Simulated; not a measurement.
Ta2O5, 7 atoms in the cell. The structure is monoclinic, space group P2/m (No. 10). Conventional cell: a = 3.841 Å, b = 3.863 Å, c = 6.778 Å, α = 90.00°, β = 105.57°, γ = 90.00°. Ta (site symmetry m) is surrounded by 5 O at 1.90 to 2.00 Å. O (site symmetry 2/m) has 2 Ta at 1.90 Å as nearest neighbours. O (site symmetry m) is surrounded by 3 Ta at 1.98 to 2.21 Å. O (site symmetry m) has 2 Ta at 1.93 Å as nearest neighbours. The cell comes from a database or a generator and needn't be the stable form of this composition.

| Quantity | Value |
| --- | --- |
| Program | unnamed code |
| Task | density of states |
| Functional | PBE |
| Potentials or basis | built-in PAW |
| Cutoff | 420 eV (not typed: the program's choice for these potentials) |
| k mesh | 5 × 5 × 3 |
| Occupations | fermi-dirac, width 0.05 eV |
| Spin | no spin polarisation |
| Hubbard terms | Ta d U = 6 eV |
| Hubbard projectors | ortho-atomic (the default) |
| Double counting | fll (the default) |

Potentials or basis: built-in PAW.

The run is started by

```bash
$ dft run input.yaml --threads 4 --pin off --max-ram 11264MiB --backend cpu --events-out ev --progress --plain --runs-dir out
```

Hardware: 4 threads of Arm Neoverse V2, with other jobs on the host.

Q: How long does it take, and how much memory?

A: It took 4.7 s on 4 threads of Arm Neoverse V2, with other jobs on the host, peak memory 0.66 GiB. Counts: scf iterations 10, plane waves 1913, k points 24, bands 45.
